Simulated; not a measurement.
# ZrO: trial inputs

The task: vary one input for ZrO at random, run each variation, and where one fails, undo its changes one group at a time.

Computed with an electronic-structure code (DFT PBE, scalar-relativistic, plane waves, PAW for the reference; the trials change it, as their inputs show, unless a step's input says otherwise).

6 further runs of the same task are left out: 1 for a known fault of the program, 1 that didn't finish, 4 set aside as unsound or not needed.

### 1 The system as given

The structure is cubic, space group Fm-3m (No. 225). The conventional cell has a = 4.625 Å, b = 4.625 Å, c = 4.625 Å, α = 90.00°, β = 90.00°, γ = 90.00°. Zr (site symmetry m-3m) is surrounded by 6 O at 2.31 Å. Around O (site symmetry m-3m) lie 6 Zr at 2.31 Å.

Structure file:

```
CELL_PARAMETERS angstrom
0.00000 2.31269 2.31269
2.31269 0.00000 2.31269
2.31269 2.31269 0.00000
ATOMIC_POSITIONS crystal
Zr 0.00000 0.00000 0.00000
O 0.50000 0.50000 0.50000
```

Source of the structure: the Materials Project (structure only). It is taken as it stands there.

### 2 The reference input

Input file input.yaml:

```yaml
crystal:
  lattice:
    - [0.0, 2.312692, 2.312692]
    - [2.312692, 0.0, 2.312692]
    - [2.312692, 2.312692, 0.0]
  atoms:
    - { symbol: Zr, position: [0.0, 0.0, 0.0] }
    - { symbol: O, position: [0.5, 0.5, 0.5] }
basis:
  ecutwfc: 420
kpoints:
  mp_grid: { grid: [8, 8, 8] }
hamiltonian:
  xc: pbe
scf:
  occupations: { method: gaussian, width: 0.1 }
output:
  forces: true
  stress: true
  eigenvalues: true
```

Its results, from an earlier run: -2376.6485 eV/atom at zero smearing, pressure -2.65 GPa, largest force 0.000 eV/Å, no gap on the mesh, in 6 SCF cycles and 2.2 s.

Settings here are deliberately varied, not converged. Energies are extrapolated to zero smearing. Many trials also carry a cap on SCF cycles, which stays when other changes are undone.

### 3 Trial 1

Edit input.yaml of step 2 so:

```diff
@@ -13,3 +13,3 @@
 hamiltonian:
-  xc: pbe
+  xc: lda
 scf:
@@ -20 +20,3 @@
   eigenvalues: true
+  optics: { e_range: [0, 10], sigma: 0.2 }
+accuracy: high
```

On the command line:

```console
> dft run input.yaml --threads 1 --pin off --max-ram 1331MiB --backend cpu --events-out ev --progress --plain --runs-dir out
```

Standard output, shortened:

```text
Warning: RAYON_NUM_THREADS=1 ignored (pool sized by the plan → 1); use --threads N
[...]
Pseudopotentials: kind: paw
Pseudopotential: Zr, paw, valence charge 12, recommended cutoff 420 eV (normal), Zr.paw
Pseudopotential: O, paw, valence charge 6, recommended cutoff 420 eV (normal), O.paw
Functional definition: SPW92
[...]
Crystal: 2 atoms, lattice volume = 24.739 Å³
Basis set: ecut = 420 eV, 531 PW (Γ)
Bands: 13, of which v1, the nominal top of the filled ones, is band 9 counted from 1 (8 counted from 0)
Symmetry: 48 space group operations
Space group: Fm-3m (ITA 225), of the structure as read, at distance tolerance 2.9e-5 Å
k-points: 29 of 512
[...]
SCF iter   1: F=—  HF=-4635.179923 eV  |F-HF|=—  |Δ(HF+E_count)|=         —  Δρ=1.64e-2  dr2=6.47e-2  ethr=1.77e-3  ⟨swp⟩=5.0  Hψ=1835  notcnv=0
[...]
SCF iter   7: F=-4635.164448 eV  HF=-4635.164448 eV  |F-HF|=4.55e-12  |Δ(HF+E_count)|=  5.37e-11  Δρ=1.85e-7  dr2=5.11e-12  ethr=1.00e-12  ⟨swp⟩=5.7  Hψ=1622  notcnv=0
[...]
SCF converged after 7 iterations
Free energy (F): -4635.164448 eV
[...]
E sigma→0 (E₀):  -4635.161292 eV
Entropy (-TS):   -0.006313 eV (-3.157 meV/atom)
Fermi energy:    17.642485 eV
[...]
--- Forces (eV/Å), atoms counted from 1 ---
  atom   1  Zr    -0.00000000     0.00000000    -0.00000000
  atom   2  O      0.00000000     0.00000000     0.00000000
[...]
--- Stress (GPa, compression-positive) ---
      -15.399132      -0.000000       0.000000
       -0.000000     -15.399132       0.000000
       -0.000000       0.000000     -15.399132
  P = ⅓ Tr σ = -15.3991 GPa (-153.991 kbar)
--- Band table (eV; the first three rows and the last of 29) ---
  k-point 0: bands = ["-32.4960", "-10.1954", "-10.1954", "-10.1954", "-3.7769", "11.6704", "11.6704", "11.6704", "16.5530", "16.5530", "16.5530", "16.7849", "18.4962"]
[...]
```

Wall time 40 s (1 thread of an x86-64 CPU, shared host); peak memory 0.44 GiB.

The run converges in 7 SCF iterations on 29 irreducible k-points: pressure -15.40 GPa, no gap on the mesh.

### 4 Trial 2

Input file input.yaml:

```yaml
crystal:
  lattice:
    - [0.0, 2.312692, 2.312692]
    - [2.312692, 0.0, 2.312692]
    - [2.312692, 2.312692, 0.0]
  atoms:
    - { symbol: Zr, position: [0.0, 0.0, 0.0], spin: -3.0 }
    - { symbol: O, position: [0.5, 0.5, 0.5] }
basis:
  ecutwfc: "32 Ry"
kpoints:
  mp_grid: { grid: [8, 8, 8] }
hamiltonian:
  xc: pbe
scf:
  occupations: { method: fermi_dirac, width: 0.68 }
  lower_state_search: "off"
output:
  forces: true
  stress: true
  eigenvalues: true
  populations: true
magnetization:
  spin_polarized: true
```

On the command line:

```console
> dft run input.yaml --threads 1 --pin off --max-ram 1331MiB --backend cpu --events-out ev --progress --plain --runs-dir out
```

Standard output:

```text
Warning: RAYON_NUM_THREADS=1 ignored (pool sized by the plan → 1); use --threads N
band count auto-derived: 17 (N_el = 18.0; filled up to band 9; 15 by the electrons, moments and atoms)
Engine: dft, x86_64-unknown-linux-gnu
Pseudopotentials: kind: paw
Pseudopotential: Zr, paw, valence charge 12, recommended cutoff 420 eV (normal), Zr.paw
Pseudopotential: O, paw, valence charge 6, recommended cutoff 420 eV (normal), O.paw
Functional definition: PBE
  parameter kappa = 0.804
  parameter beta = 0.06672455060314922
  exchange = pbe_x(kappa = kappa, mu = beta*pi^2/3)
  correlation = pbe_c(beta = beta)
Crystal: 2 atoms, lattice volume = 24.739 Å³
Basis set: ecut = 435.382179935808 eV, 531 PW (Γ), exchange–correlation on 48×48×48 points (8 copies of the dense FFT grid, shifted against one another)
Bands: 17, of which v1, the nominal top of the filled ones, is band 9 counted from 1 (8 counted from 0)
Symmetry: 48 space group operations
Space group: Fm-3m (ITA 225), of the structure as read, at distance tolerance 2.9e-5 Å
Magnetic group: BNS 225.116 (UNI 1618), of the structure as read, at distance tolerance 2.9e-5 Å
k-points: 29 of 512
Non-local potential: Zr, projectors of the file, l = 0: 3, l = 1: 2, l = 2: 2, l = 3: 2
Non-local potential: O, projectors of the file, l = 0: 2, l = 1: 2, l = 2: 1
PAW form: soft (Blöchl's): semilocal exchange-correlation on the pseudo side does not see the compensation charge
PAW one-centre angular grid: Zr, 590 points (default); XC on 64 Gauss nodes
PAW one-centre angular grid: O, 110 points (default); XC on 64 Gauss nodes
Initial density: superposition of atomic densities (chi_scale 0.1, normalization cell, long waves kept (reshape's long-wave potential 0.00 eV rms))
Starting moments: Σ|m| = 3 μB on 1 of 2 sites
Initial wavefunctions: pseudopotential atomic-orbital guess
Functional: x = pbe(κ = 0.804, μ = 0.2195149727645171), c = pbe(β = 0.06672455060314922)
SCF iter   1: F=—  HF=-4753.394546 eV  |F-HF|=—  |Δ(HF+E_count)|=         —  Δρ=1.26e-1 (↑1.26e-1 ↓9.65e-2)  dr2=2.58e0  dr2_m=2.21e0  M=-0.760 μB ∫|m|=0.851 μB  β_m=0.30  ethr=3.10e-3  ⟨swp⟩=4.9  Hψ=4188  notcnv=0
preconditioner: auto → none  [metal: Δε(μ)=0.030 eV  Ē_g=14.914 eV  σ=0.680 eV  W_gap=0.01  n_scr=8 (ndim 8)  ℏωp=23.6 eV  f_vac=0.000  D(μ)=1.06/eV (n_scr^D=14)  sad-step TF]
SCF iter   2: F=—  HF=-4753.450891 eV  |F-HF|=—  |Δ(HF+E_count)|=   5.63e-2  Δρ=8.51e-2 (↑8.51e-2 ↓6.70e-2)  dr2=3.49e-1  dr2_m=1.24e0  M=-0.602 μB ∫|m|=0.662 μB  β_m=0.30  ethr=3.10e-3  ⟨swp⟩=1.4  Hψ=1574  notcnv=0
SCF iter   3: F=—  HF=-4753.690800 eV  |F-HF|=—  |Δ(HF+E_count)|=   2.40e-1  Δρ=5.85e-2 (↑5.85e-2 ↓5.35e-2)  dr2=1.99e-2  dr2_m=7.03e-1  M=-0.479 μB ∫|m|=0.522 μB  β_m=0.30  ethr=1.94e-3  ⟨swp⟩=1.4  Hψ=1211  notcnv=0
SCF iter   4: F=—  HF=-4753.871194 eV  |F-HF|=—  |Δ(HF+E_count)|=   1.80e-1  Δρ=4.24e-2 (↑4.11e-2 ↓4.24e-2)  dr2=1.87e-3  dr2_m=3.95e-1  M=-0.382 μB ∫|m|=0.417 μB  β_m=0.30  ethr=1.11e-4  ⟨swp⟩=2.3  Hψ=1886  notcnv=0
SCF iter   5: F=—  HF=-4753.967802 eV  |F-HF|=—  |Δ(HF+E_count)|=   9.66e-2  Δρ=3.11e-2 (↑3.11e-2 ↓3.11e-2)  dr2=4.69e-4  dr2_m=2.19e-1  M=-0.310 μB ∫|m|=0.339 μB  β_m=0.30  ethr=1.04e-5  ⟨swp⟩=2.1  Hψ=1616  notcnv=0
SCF iter   6: F=—  HF=-4754.023701 eV  |F-HF|=—  |Δ(HF+E_count)|=   5.59e-2  Δρ=2.34e-2 (↑2.34e-2 ↓2.32e-2)  dr2=1.53e-5  dr2_m=1.23e-1  M=-0.252 μB ∫|m|=0.276 μB  β_m=0.30  ethr=2.61e-6  ⟨swp⟩=2.5  Hψ=1858  notcnv=0
SCF iter   7: F=—  HF=-4754.056246 eV  |F-HF|=—  |Δ(HF+E_count)|=   3.25e-2  Δρ=1.77e-2 (↑1.75e-2 ↓1.77e-2)  dr2=1.91e-5  dr2_m=7.00e-2  M=-0.205 μB ∫|m|=0.225 μB  β_m=0.30  ethr=8.48e-8  ⟨swp⟩=2.2  Hψ=1852  notcnv=0
Mixer restart at iter 7: flushing history
spin-set hold released at iteration 7 (site moments contracting): the magnetisation degrees of freedom join the quasi-Newton model from the next iteration; the mixer history was flushed
SCF iter   8: F=—  HF=-4754.075827 eV  |F-HF|=—  |Δ(HF+E_count)|=   1.96e-2  Δρ=1.33e-2 (↑1.32e-2 ↓1.33e-2)  dr2=1.17e-5  dr2_m=4.01e-2  M=-0.167 μB ∫|m|=0.184 μB  β_m=0.65  ethr=8.48e-8  ⟨swp⟩=2.0  Hψ=1818  notcnv=0
SCF iter   9: F=—  HF=-4754.107365 eV  |F-HF|=—  |Δ(HF+E_count)|=   3.15e-2  Δρ=1.42e-3 (↑1.12e-3 ↓1.42e-3)  dr2=1.43e-4  dr2_m=3.31e-4  M=-0.033 μB ∫|m|=0.036 μB  β_m=0.82  ethr=6.48e-8  ⟨swp⟩=3.0  Hψ=2535  notcnv=0
SCF iter  10: F=—  HF=-4754.108478 eV  |F-HF|=—  |Δ(HF+E_count)|=   1.11e-3  Δρ=1.35e-3 (↑1.35e-3 ↓1.04e-3)  dr2=1.06e-3  dr2_m=5.74e-5  M=-0.014 μB ∫|m|=0.016 μB  β_m=0.64  ethr=6.48e-8  ⟨swp⟩=2.6  Hψ=2130  notcnv=0  recentre
SCF iter  11: F=—  HF=-4754.108333 eV  |F-HF|=—  |Δ(HF+E_count)|=   1.46e-4  Δρ=4.96e-4 (↑3.75e-4 ↓4.96e-4)  dr2=5.24e-5  dr2_m=3.09e-5  M=-0.011 μB ∫|m|=0.011 μB  β_m=0.70  ethr=6.48e-8  ⟨swp⟩=2.7  Hψ=1905  notcnv=0
SCF iter  12: F=—  HF=-4754.108416 eV  |F-HF|=—  |Δ(HF+E_count)|=   8.35e-5  Δρ=3.26e-5 (↑3.04e-5 ↓3.26e-5)  dr2=7.92e-8  dr2_m=2.09e-7  M=-0.001 μB ∫|m|=0.001 μB  β_m=0.72  ethr=6.48e-8  ⟨swp⟩=2.0  Hψ=1793  notcnv=0
iter 13 did not close the SCF: its close was put off for a magnetic moment that had not settled (scf_convergence_deferred on its scf_iter line)
SCF iter  13: F=-4754.108417 eV  HF=-4754.108417 eV  |F-HF|=1.56e-7  |Δ(HF+E_count)|=   9.53e-7  Δρ=1.45e-5 (↑1.42e-5 ↓1.45e-5)  dr2=3.47e-9  dr2_m=4.57e-8  M=-0.000 μB ∫|m|=0.000 μB  β_m=0.86  ethr=4.40e-10  ⟨swp⟩=5.0  Hψ=4261  notcnv=0
iter 14 did not close the SCF: its close was put off for a magnetic moment that had not settled (scf_convergence_deferred on its scf_iter line)
SCF iter  14: F=-4754.108417 eV  HF=-4754.108417 eV  |F-HF|=4.87e-10  |Δ(HF+E_count)|=   2.40e-7  Δρ=1.39e-6 (↑1.29e-6 ↓1.39e-6)  dr2=1.58e-11  dr2_m=4.03e-10  M=-0.000 μB ∫|m|=0.000 μB  β_m=0.93  ethr=1.93e-11  ⟨swp⟩=1.6  Hψ=3138  notcnv=0
SCF iter  15: F=-4754.108417 eV  HF=-4754.108417 eV  |F-HF|=8.19e-12  |Δ(HF+E_count)|=  6.87e-10  Δρ=2.82e-7 (↑2.82e-7 ↓2.64e-7)  dr2=1.20e-12  dr2_m=1.67e-11  M=-0.000 μB ∫|m|=0.000 μB  ethr=1.00e-12  ⟨swp⟩=1.0  Hψ=2834  notcnv=0
WARN: the starting moments were not kept: the SCF closed with an absolute magnetisation of 2.1e-6 μB, where they sum to 3 μB in size (1 site). That is at most 0.1 of that sum. Measured as dr2_m measures the in/out step, that magnetisation stands 3.1e-12 eV from none, at or under the dr2_threshold of 1.0e-7 eV: it is no larger than a step whose dr2_m would equal this threshold. The system may hold no moment; this SCF shows only that its start led to no more than that. To try another start: raise the starting moments (crystal.atoms[].spin, magnetization.per_species, magnetization.initial_magnetization, or on a non-collinear deck that types none of these the spinor_matrix: blocks that start its atoms; where the total moment is fixed, keep their sum and leave initial_magnetization as it is; typed ones take the place of any that the run laid by itself, positive ones on a crystal's lanthanoids without a Hubbard term where scf.initial_density.shell_occupations: [] is typed) or, if the notice of its spin-set hold's release reads "site moments contracting" or "site moments show no strong build", lengthen the hold (scf.mixing.spin_hold: { on: { confirm: 4 } }). Each may lead to a state that holds a moment. A second SCF, from the converged charge density, with the starting moments and any scf.initial_density.shell_occupations laid on it anew, would have followed, and was not run: the deck does not ask for one (magnetization.retry_lost_moments is false, the default). To let it run, set magnetization.retry_lost_moments: true and run the deck again, where that key's refused combinations let it; where memory then withholds it, that run's warning says so.
SCF 1 converged in 15 iterations: F = -4754.108417 eV  dr2 = 1.20e-12
SCF converged after 15 iterations
Magnetization: -0.0000 μB (9.0000 up, 9.0000 down)
Absolute magnetization: 0.0000 μB (∫|ρ↑−ρ↓|, with the PAW one-centre terms)
Spin contamination: 0.0000 ħ² per cell (⟨S²⟩ above its minimum at these occupations)
Per-site moments (μB) at R_I (Å): [(-9.619203452616813e-8, 0.95398545), (-9.251627235909273e-7, 0.95398545)]
Free energy (F): -4754.108417 eV
Harris-Foulkes:  -4754.108417 eV  (|F-HF|=8.19e-12)
Internal energy: -4752.529743 eV  (E = F + TS)
E sigma→0 (E₀):  -4753.319080 eV
Entropy (-TS):   -1.578674 eV (-789.337 meV/atom)
Fermi energy:    17.673502 eV
--- Per-component energies (eV) ---
  E_band       = -34.580750
  E_kinetic    = 513.287835
  E_local      = -759.212511  (includes V_loc(G=0)·N_el)
  E_nonlocal   = 128.265784
  E_hartree    = 243.227416
  E_xc         = -237.077778
  E_vxc        = -287.440055  (∫ρ·V_xc dr)
  E_paw        = -3112.146081  (= ΣΔE_a)
  E_vpaw       = -115.939019  (= ΣTr[D̂ρ^β])
  E_aug_tail   = 0.002371  (compensation charges beyond the density's cutoff)
  E_ewald      = -1528.876780
  E_smearing   = -1.578674  (= −TS)
  E_closure    = 0.000000  (closes the sum)
  Σ components = -4754.108417   (vs F -4754.108417, Δ=0.00e0)
--- Forces (eV/Å), atoms counted from 1 ---
  atom   1  Zr    -0.00000000     0.00000000    -0.00000000
  atom   2  O      0.00000000    -0.00000000     0.00000000
  max |Σ_I F_I| component: 1.89e-29 eV/Å
--- Stress (GPa, compression-positive) ---
        4.765757      -0.000000       0.000000
       -0.000000       4.765757       0.000000
        0.000000       0.000000       4.765757
  P = ⅓ Tr σ = 4.7658 GPa (47.658 kbar)
--- Band table (eV; the first three rows and the last of 58) ---
  k-point 0 ↑: bands = ["-32.1980", "-9.8733", "-9.8733", "-9.8733", "-3.7128", "12.0404", "12.0404", "12.0404", "16.9524", "16.9524", "16.9524", "17.0945", "18.9663", "18.9663", "26.2873", "39.4998", "39.4998"]
  k-point 1 ↑: bands = ["-32.1792", "-10.0871", "-9.8859", "-9.8859", "-3.4822", "11.3449", "11.6654", "11.6654", "16.9837", "17.3069", "17.3069", "17.9247", "19.5929", "19.5929", "27.2649", "36.7219", "37.6280"]
  k-point 2 ↑: bands = ["-32.1333", "-10.5529", "-9.9160", "-9.9160", "-2.9727", "10.0742", "10.9329", "10.9329", "17.3229", "18.2460", "18.2460", "19.5843", "21.0329", "21.0329", "29.0288", "34.1563", "34.1563"]
  k-point 28 ↓: bands = ["-32.0261", "-10.4737", "-10.4737", "-10.3401", "-3.0825", "10.2451", "10.9624", "10.9624", "17.4402", "17.4402", "20.3435", "21.6986", "22.5624", "26.8977", "27.9729", "27.9729", "31.8014"]
--- Löwdin populations: 2 sites ---
  site symbol       q [e]    m [muB]
     0     Zr     11.3230     0.0000
     1      O      6.6000    -0.0000
  spilling = 0.004277 (of n_electrons = 18.000000)
```

Run time: 5.8 s. Hardware: 1 thread of an x86-64 CPU, shared host; peak memory 0.31 GiB.

The run converges in 15 SCF iterations on 29 irreducible k-points: energy 11.0 meV per atom below the reference, pressure 4.77 GPa, no gap on the mesh, cell moment 0.00 μB. It warns that the starting moments were lost.

### 5 Trial 3

Edit input.yaml of step 2 so:

```diff
@@ -14,2 +14,3 @@
   xc: pbe
+  hubbard: { sites: [{ species: Zr, l: d, u: 7.3, j: 0.39 }] }
 scf:
```

On the command line:

```console
> dft run input.yaml --threads 1 --pin off --max-ram 1331MiB --backend cpu --events-out ev --progress --plain --runs-dir out
```

Standard output, shortened:

```text
Warning: RAYON_NUM_THREADS=1 ignored (pool sized by the plan → 1); use --threads N
Zr: projections on atomic orbitals take those of the free atom [Ar 3d10] 4s2 4p6 4d2 5s2, of charge +0.00 (hamiltonian.pseudopotentials.projection_atoms); the dataset's partial waves leave at most 4.4e-6 of an orbital's norm unspanned inside its sphere
O: projections on atomic orbitals take those of the free atom [He] 2s2 2p4, of charge +0.00 (hamiltonian.pseudopotentials.projection_atoms); the dataset's partial waves leave at most 1.9e-8 of an orbital's norm unspanned inside its sphere
[...]
Pseudopotentials: kind: paw
Pseudopotential: Zr, paw, valence charge 12, recommended cutoff 420 eV (normal), Zr.paw
Pseudopotential: O, paw, valence charge 6, recommended cutoff 420 eV (normal), O.paw
Functional definition: PBE
[...]
Crystal: 2 atoms, lattice volume = 24.739 Å³
[...]
SCF converged after 7 iterations
Free energy (F): -4746.486233 eV
[...]
E sigma→0 (E₀):  -4746.483141 eV
Entropy (-TS):   -0.006184 eV (-3.092 meV/atom)
Fermi energy:    18.655084 eV
[...]
--- DFT+U+J on-site energies (Liechtenstein; fll double counting; per corrected site; eV) ---
  site 0 (l=d): U=7.3000  J=0.3900  Tr N=2.8524  E_int=25.694563  E_dc=19.049531  E_U=6.645032
--- Forces (eV/Å), atoms counted from 1 ---
  atom   1  Zr    -0.00000000     0.00000000    -0.00000000
  atom   2  O      0.00000000    -0.00000000     0.00000000
[...]
--- Stress (GPa, compression-positive) ---
        6.943235       0.000000       0.000000
        0.000000       6.943235      -0.000000
       -0.000000       0.000000       6.943235
  P = ⅓ Tr σ = 6.9432 GPa (69.432 kbar)
--- Band table (eV; the first three rows and the last of 29) ---
  k-point 0: bands = ["-32.6203", "-10.2564", "-10.2564", "-10.2564", "-3.2550", "12.5170", "12.5170", "12.5170", "17.1603", "17.6419", "17.6419", "17.6419", "21.1554"]
[...]
Occupation matrices written to <dir>
```

Run time: 4.1 s. Hardware: 1 thread of an x86-64 CPU, shared host; peak memory 0.3 GiB.

The run converges in 7 SCF iterations on 29 irreducible k-points: pressure 6.94 GPa, no gap on the mesh. It warns that the count of filled bands differs between k-points. Under a U the state reached may not be the lowest.

### 6 Trial 4

Input file input.yaml:

```yaml
crystal:
  lattice:
    - [0.0, 2.3080573343, 2.3080573343]
    - [2.3080573343, 0.0, 2.3080573343]
    - [2.3080573343, 2.3080573343, 0.0]
  atoms:
    - { symbol: Zr, position: [0.0, 0.0, 0.0] }
    - { symbol: O, position: [0.5, 0.5, 0.5] }
total_charge: -1
basis:
  ecutwfc: 420
kpoints:
  mp_grid: { grid: [8, 8, 8] }
hamiltonian:
  xc: pbe
  dispersion: d3bjatm
scf:
  occupations: { method: gaussian, width: 0.1 }
  mixing: { ndim: 20 }
  max_iter: 86
output:
  forces: true
  stress: true
  eigenvalues: true
```

On the command line:

```console
> dft run input.yaml --threads 1 --pin off --max-ram 1331MiB --backend cpu --events-out ev --progress --plain --runs-dir out
```

Standard output, shortened:

```text
[...]
SCF converged after 6 iterations
Free energy (F): -4735.637073 eV
[...]
E sigma→0 (E₀):  -4735.632688 eV
Entropy (-TS):   -0.008770 eV (-4.385 meV/atom)
Fermi energy:    18.644540 eV
[...]
--- Forces (eV/Å), atoms counted from 1 ---
  atom   1  Zr    -0.00000000     0.00000000     0.00000000
  atom   2  O      0.00000000    -0.00000000    -0.00000000
[...]
--- Stress (GPa, compression-positive) ---
      -33.738970       0.000000       0.000000
        0.000000     -33.738970      -0.000000
        0.000000      -0.000000     -33.738970
  P = ⅓ Tr σ = -33.7390 GPa (-337.390 kbar)
--- Band table (eV; the first three rows and the last of 29) ---
  k-point 0: bands = ["-31.7904", "-9.4976", "-9.4976", "-9.4976", "-3.9594", "11.8413", "11.8413", "11.8413", "16.7423", "16.8354", "16.8354", "16.8354", "18.9773", "18.9773"]
[...]
```

Wall time 2.6 s (1 thread of an x86-64 CPU, shared host); peak memory 0.3 GiB.

The run converges in 6 SCF iterations on 29 irreducible k-points: pressure -33.74 GPa (with the neutralising background of the charged cell), no gap on the mesh.

[end of part 1 of 2]
